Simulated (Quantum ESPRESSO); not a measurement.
Runs of Quantum ESPRESSO 7.5 on AlAs. It takes space group F-43m (No. 216, cubic). The conventional cell has a = 5.661 Å, b = 5.661 Å, c = 5.661 Å, α = 90.00°, β = 90.00°, γ = 90.00°. Around As (site symmetry -43m) lie 4 Al at 2.45 Å. Al (site symmetry -43m) has 4 As at 2.45 Å as nearest neighbours. 

```tsv
task	level	gap on the mesh (eV)	pressure (GPa)	V0 of scaled cells (Å³/atom)	B0 (GPa)
band structure	HCTH	1.76	(a)	-	-
equation of state	WC	-	-	22.90	72
band structure	SOGGA	1.24	0.1	-	-
equation of state	SOGGA	-	-	22.72	74
band structure	B86bPBE	(b)	2.9	-	-
```

Alike in all rows: potentials or basis PseudoDojo 0.4.1 SR PBE standard; no spin polarisation; cell as given; k mesh 8 × 8 × 8; cutoff (eV) 1143; smearing fermi-dirac 0.05 eV.

**Question.** Fill in the values left out.

**Answer.** (a) 4.2; (b) 1.47.

Caveats: the potentials were made for another functional, which shifts forces and pressure; SOGGA exchange is joined with the correlation of PBE here (some runs).

A k mesh can miss the band edges, and the runs leave out spin-orbit coupling on As.

Runs at the PBE level aren't shown here.

Wall time of the runs with 2 atoms in the input: SOGGA band structure, 59 s; B86bPBE band structure, 60 s; HCTH band structure, 61 s; SOGGA equation of state, 3 min; WC equation of state, 3.1 min. They ran on one thread of Arm Neoverse V2. This isn't a like-for-like benchmark. The hosts were shared, so the times are rough.
